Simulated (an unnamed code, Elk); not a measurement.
# YS: levels with and without spin–orbit coupling

```
Y S
1.0
     0.00000    2.76250    2.76250
     2.76250    0.00000    2.76250
     2.76250    2.76250    0.00000
Y S
1 1
Direct
  0.50000 0.50000 0.50000
  0.00000 0.00000 0.00000
```

Atoms are numbered in the order listed.

The cell is the one relaxed in the Materials Project (mp-1534), not relaxed further here; entries there can be hypothetical.

Spin polarisation is left out, and whether a magnetic state lies lower isn't shown here.

All numbers are computed: DFT, PBE, all-electron APW+lo, Dirac cores, scalar-relativistic bands (Elk 11.2.3 with local patches); DFT, PBE, all-electron APW+lo, Dirac cores, scalar-relativistic bands with second-variational spin-orbit coupling (Elk 11.2.3 with local patches).

The runs use a Γ-centred 9×9×9 k mesh, Fermi–Dirac smearing of 0.0272 eV, R·Kmax = 8 on the mean sphere radius, lmax = 10, no spin polarisation; Elk's stock basis has no local orbital for empty d or f shells, so empty levels can lie too high; the unnamed code's LAPW agrees with Elk's plain run of this crystal in finding no gap (where the two part, Elk's levels and gaps are left out).

Levels between -6 and 4 eV, each run counted from its own valence-band top where it has a gap, else its Fermi level. Scalar levels are listed once for both spins; with the coupling every spinor state is counted. Levels near the edges of the range can cross them.

**Question.** At Γ (0.000, 0.000, 0.000) the scalar-relativistic levels are -3.50 (×3), -0.18 (×3), 0.68 (×2), 1.13. What are they with spin–orbit coupling?

**Answer.** -3.58 (×2), -3.46 (×4), -0.19 (×4), -0.15 (×2), 0.68 (×4), 1.14 (×2).

**Question.** At K (0.375, 0.375, 0.750) the scalar-relativistic levels are -5.62, -5.46, -4.77, -0.59, 2.87, 3.04, 3.39, 3.62. What are they with spin–orbit coupling?

**Answer.** -5.62 (×2), -5.45 (×2), -4.77 (×2), -0.59 (×2), 2.87 (×2), 3.04 (×2), 3.40 (×2), 3.62 (×2).

**Question.** At X (0.500, 0.000, 0.500) the scalar-relativistic levels are -5.59, -4.20 (×2), -2.30, 1.91, 3.21, 3.69 (×2), 3.96. What are they with spin–orbit coupling?

**Answer.** -5.59 (×2), -4.26 (×2), -4.14 (×2), -2.30 (×2), 1.91 (×2), 3.21 (×2), 3.66 (×2), 3.72 (×2), 3.97 (×2).

Wall times with 2 atoms in the input: unnamed code, 10 s on one thread (processor not recorded). Some hosts were shared, and the unnamed code was a development build.
